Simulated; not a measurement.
An input and the part of its output that reports the observables at the nuclei.

The start is a computed structure from the Materials Project (it need not be an observed phase).

```yaml
crystal:
  lattice:
    - [5.358088, -3.426237, 0.0]
    - [5.358088, 3.426237, 0.0]
    - [-3.69421, 0.0, 6.615059]
  atoms:
    - { symbol: Ga, position: [0.0, 0.0, 0.0] }
    - { symbol: Ga, position: [0.0, 0.0, 0.5] }
    - { symbol: H, position: [0.208287, 0.208287, 0.926612] }
    - { symbol: H, position: [0.471079, 0.471079, 0.766452] }
    - { symbol: H, position: [0.195332, 0.436107, 0.663482] }
    - { symbol: H, position: [0.436107, 0.195332, 0.663482] }
    - { symbol: H, position: [0.615929, 0.858877, 0.856485] }
    - { symbol: H, position: [0.858877, 0.615929, 0.856485] }
    - { symbol: H, position: [0.363353, 0.363353, 0.511263] }
    - { symbol: H, position: [0.636647, 0.636647, 0.488737] }
    - { symbol: H, position: [0.384071, 0.141123, 0.143515] }
    - { symbol: H, position: [0.141123, 0.384071, 0.143515] }
    - { symbol: H, position: [0.563893, 0.804668, 0.336518] }
    - { symbol: H, position: [0.804668, 0.563893, 0.336518] }
    - { symbol: H, position: [0.528921, 0.528921, 0.233548] }
    - { symbol: H, position: [0.791713, 0.791713, 0.073388] }
    - { symbol: "N", position: [0.791511, 0.791511, 0.938051] }
    - { symbol: "N", position: [0.368268, 0.368268, 0.649156] }
    - { symbol: "N", position: [0.631732, 0.631732, 0.350844] }
    - { symbol: "N", position: [0.208489, 0.208489, 0.061949] }
    - { symbol: F, position: [0.27573, 0.72427, 0.0] }
    - { symbol: F, position: [0.72427, 0.27573, 0.0] }
    - { symbol: F, position: [0.069284, 0.069284, 0.302534] }
    - { symbol: F, position: [0.337263, 0.943245, 0.649756] }
    - { symbol: F, position: [0.943245, 0.337263, 0.649756] }
    - { symbol: F, position: [0.056755, 0.662737, 0.350244] }
    - { symbol: F, position: [0.662737, 0.056755, 0.350244] }
    - { symbol: F, position: [0.930716, 0.930716, 0.697466] }
kpoints:
  mp_grid: { grid: [4, 4, 3] }
scf:
  occupations: { method: fermi_dirac, width: 0.02 }
hamiltonian:
  xc: pbe
  pseudopotentials: { kind: paw }
output:
  forces: true
  stress: true
  populations: true
  efg:
    quadrupole_moments_barn: { Ga: 0.107, H: 0.00285783, "N": 0.02044 }
    contact_densities: true
  write_density: true
  write_potential: true
  elf: true
  volumetric_format: npy
relax:
  f_tol: 0.02
  max_steps: 60
```

```sh
dft run input.yaml --threads 1 --pin off --max-ram 3072MiB --backend cpu --events-out ev --progress --plain --runs-dir out
```

The run relaxes the ions first, and the block belongs to the relaxed positions.

Of the output, the block on the nuclei alone is shown; the set-up, the SCF iterations, energies, forces and stress are cut. One atom of each set with nearly equal values is shown.

```
--- PAW observables at the nuclei: V_zz in 10²¹ V/m², potentials from the cell's mean, atoms counted from 1 ---
  atom   1  Ga V_zz =   +10.804201   η = 0.3973   by run symmetry: allowed   C_q = +27.9532 MHz
            electrostatic potential = -4125.303245 V   contact ρ = 187379.698021 e/Å³
  atom   2  Ga V_zz =    +4.030774   η = 0.0710   by run symmetry: allowed   C_q = +10.4286 MHz
            electrostatic potential = -4125.111551 V   contact ρ = 187372.601938 e/Å³
  atom   3  H  V_zz =    +3.369505   η = 0.0436   by run symmetry: allowed   C_q = +0.2328 MHz
            electrostatic potential = -35.567046 V   contact ρ = 3.116989 e/Å³
  atom   4  H  V_zz =    +2.993279   η = 0.0734   by run symmetry: allowed   C_q = +0.2068 MHz
            electrostatic potential = -34.710079 V   contact ρ = 2.961254 e/Å³
  atom   5  H  V_zz =    +2.933432   η = 0.0251   by run symmetry: allowed   C_q = +0.2027 MHz
            electrostatic potential = -34.691438 V   contact ρ = 2.991572 e/Å³
  atom   7  H  V_zz =    +3.035918   η = 0.0712   by run symmetry: allowed   C_q = +0.2098 MHz
            electrostatic potential = -35.608305 V   contact ρ = 3.052810 e/Å³
  atom   9  H  V_zz =    +3.420056   η = 0.0323   by run symmetry: allowed   C_q = +0.2363 MHz
            electrostatic potential = -34.513828 V   contact ρ = 3.105926 e/Å³
  atom  17  N  V_zz =    -3.812746   η = 0.1763   by run symmetry: allowed   C_q = -1.8844 MHz
            electrostatic potential = -507.986581 V   contact ρ = 1411.388953 e/Å³
  atom  18  N  V_zz =    +1.047710   η = 0.0875   by run symmetry: allowed   C_q = +0.5178 MHz
            electrostatic potential = -506.649014 V   contact ρ = 1410.867026 e/Å³
  atom  21  F  V_zz =   +10.213261   η = 0.0840   by run symmetry: allowed
            electrostatic potential = -734.580334 V   contact ρ = 3127.520737 e/Å³
  atom  23  F  V_zz =   +11.755878   η = 0.3113   by run symmetry: allowed
            electrostatic potential = -733.645321 V   contact ρ = 3127.388589 e/Å³
  atom  24  F  V_zz =    +9.754594   η = 0.0785   by run symmetry: allowed
            electrostatic potential = -733.997613 V   contact ρ = 3127.588257 e/Å³
```

The relaxation (7 steps) took 2.9 min of wall time (2.9 min of CPU time) and 0.67 GiB at its peak, on 1 thread of Arm Neoverse V1 (aarch64; 8 cores open to the job, memory cap 3.0 GiB, no GPU), a shared host with a load of 1.4 a core.

The lattice is static: at room temperature ammonium and NH₃ may turn and average the couplings of their hydrogen.
